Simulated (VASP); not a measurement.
# ScTe: single point with PBEsol

ScTe:

```
Te Sc
1.0
     4.12200    0.00000    0.00000
    -2.06100    3.56976    0.00000
     0.00000    0.00000    6.73500
Te Sc
2 2
Direct
  0.66667 0.33333 0.75000
  0.33333 0.66667 0.25000
  0.00000 0.00000 0.50000
  0.00000 0.00000 0.00000
```

- Program: VASP 6.6.1
- Task: single point
- Functional: PBEsol
- Potentials or basis: VASP PAW PBE potentials, release 64 (Te_GW, Sc_sv_GW)
- Cutoff: 550 eV
- k mesh: 8 × 8 × 4
- Occupations: gaussian, width 0.1 eV
- Spin: no spin polarisation

| Property | Result |
| --- | --- |
| Pressure | -0.5 GPa |
| Band gap on the k mesh | none (metal or under the smearing width) |

Stress tensor (GPa, compression positive):
```
-1.10  0.00  0.00
 0.00 -1.10  0.00
 0.00  0.00  0.62
```

Levels at points of the mesh, in eV from the Fermi level:
```csv
k point,band 15,band 16,band 17,band 18,band 19,band 20
"(0.00, 0.00, 0.00)",-1.53,-1.53,-1.04,-0.03,-0.03,0.13
"(0.50, 0.00, 0.00)",-3.59,-3.17,-1.36,0.51,1.18,1.24
"(0.00, 0.00, 0.50)",-2.88,-2.88,0.49,0.49,0.50,0.50
"(0.50, 0.00, 0.50)",-3.38,-3.38,-0.39,-0.39,1.41,1.41
```

Wall time 53 s on 1 thread of AMD EPYC 9R45 96-Core Processor (Zen 5), on a shared host, peak memory 0.25 GiB.

Caveat: the PAW data sets were made with another functional, which shifts forces and pressure a little. Spin-orbit coupling is left out, which matters for the levels of Te.
